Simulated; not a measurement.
**Property card for NbB2**

Level of theory: DFT PBEsol, scalar-relativistic, plane waves, PAW.

Cutoff 420 eV; k points 18×18×12 on the computed 3-atom cell (Γ-centred); Gaussian smearing, width 0.10 eV; no spin polarisation.

The structure is relaxed at this level of theory with its symmetry kept. Whether it is the stable form of this composition wasn't checked.

```cif
data_structure
_symmetry_space_group_name_H-M 'P 1'
_symmetry_Int_Tables_number 1
_cell_length_a 3.0968
_cell_length_b 3.0968
_cell_length_c 3.2862
_cell_angle_alpha 90.000
_cell_angle_beta 90.000
_cell_angle_gamma 120.000
_cell_volume 27.29
loop_
_atom_site_label
_atom_site_type_symbol
_atom_site_fract_x
_atom_site_fract_y
_atom_site_fract_z
_atom_site_occupancy
Nb1 Nb 0.00000 0.00000 0.00000 1
B1 B 0.33333 0.66667 0.50000 1
B2 B 0.66667 0.33333 0.50000 1
```

```json
{"Space group": "P6/mmm (No. 191)", "Volume per atom": "9.10 Å³", "Formation energy from the elements' standard states (uncorrected)": "-0.788 eV/atom", "Kohn–Sham band gap": "none (metal)", "Density of states at the Fermi level": "1.01 states/eV per cell", "Löwdin character within 0.5 eV of the Fermi level": "Nb 4d 72 %, B 2p 24 %", "Bulk modulus": "301 GPa", "Its pressure derivative": "4.0", "Bader charges (e)": "Nb (1 in the cell) 1.29, B (2 in the cell) -0.65"}
```

Timing: 8 of the runs behind this took 0.59 to 41 s of wall time each (median 21 s), on 1 to 8 threads of Arm Neoverse V1 or Arm Neoverse V2 (where recorded). For example: PBEsol fixed-volume relaxation (4 runs), 21 to 22 s each on one thread; PBEsol single point, 41 s on one thread. The times give a sense of scale, and aren't a controlled comparison. Some hosts were shared with other jobs. The program was a development build.
